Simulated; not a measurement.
Runs of the program on TlBr. The structure is cubic, space group Pm-3m (No. 221). Conventional cell: a = 3.980 Å, b = 3.980 Å, c = 3.980 Å, α = 90.00°, β = 90.00°, γ = 90.00°. Tl (site symmetry m-3m) has 8 Br at 3.45 Å as nearest neighbours. Around Br (site symmetry m-3m) lie 8 Tl at 3.45 Å.

| cell | gap on the mesh (eV) | pressure (GPa) |
| --- | --- | --- |
| relaxed to 10 GPa | 1.73 | 10.0 |
| relaxed to 30 GPa | 0.66 | 30.0 |
| relaxed to 5 GPa | 2.13 | 5.0 |
| relaxed | (b) | 0.0 |
| relaxed to 2 GPa | 2.25 | 2.0 |
| relaxed to 20 GPa | (a) | 20.0 |

Alike in all rows: task relaxation of cell and atoms; level PBE; potentials or basis all-electron LAPW, scalar-relativistic; no spin polarisation; k mesh 7 × 7 × 7; smearing fermi-dirac 0.05 eV; basis error allowed 0.001 eV/atom.

Fill in the values left out.

(a) 1.12; (b) 2.37.

Caveats: spin-orbit coupling is left out, which as a rule narrows the gap of such compounds by several tenths of an eV; an odd mesh through Γ misses points on the zone boundary, where band edges often lie.

A k mesh can miss the band edges, and the runs leave out spin-orbit coupling on Br, Tl.

Time and hardware: 6 timed runs behind this (PBE cell relaxation; inputs of 2 atoms) took 15 to 26 s of wall time each (median 20 s), on one thread of Arm Neoverse V2. The hosts were shared, so the times are rough. The program was a development build.
